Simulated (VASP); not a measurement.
Runs of VASP 6.6.1 on TiAl15N16 (a cell with a defect). The cell holds a defect, 32 atoms: a = 6.220 Å, b = 6.220 Å, c = 9.960 Å, α = 90.00°, β = 90.00°, γ = 120.00°. 

```tsv
task	spin	cell	mesh quality	gap on the mesh (eV)	moment (μB)	largest force (eV/Å)
single point	collinear, ferromagnetic start	as given	coarse	none	1.00	2.57
single point	collinear, ferromagnetic start	as given	not flagged	0.48	1.00	2.90
single point	off	as given	coarse	none	-	(a)
relaxation of the atoms	collinear, ferromagnetic start	atoms relaxed	coarse	none	1.00	0.03
```

Alike in all rows: level PBEsol+U; potentials or basis VASP PAW PBE potentials, release 64 (Ti_sv, Al, N); Ti d U = 3 eV; k mesh 3 × 3 × 2; cutoff (eV) 450; smearing gaussian 0.03 eV.

Q: Estimate the missing entries.

A: (a) 1.94.

Caveats: some runs use coarse meshes; the PAW data sets were made with another functional, which shifts forces and pressure a little; U without spin polarisation on a metal has little footing (some runs).

A k mesh can miss the band edges.

A gap of «none» marks a metal or a gap under the smearing width.

Not every run made on this cell is shown here.

Wall times with 32 atoms in the input: PBEsol+U single point (3 runs), 2 to 9.1 min each; PBEsol+U relaxation, 19 min. They ran on 4 MPI ranks of Intel Xeon Platinum 8488C (Sapphire Rapids). Launch command: `mpirun -np 4 vasp_std > vasp.out`. This isn't a like-for-like benchmark. The hosts were shared with other jobs, which can slow a run.
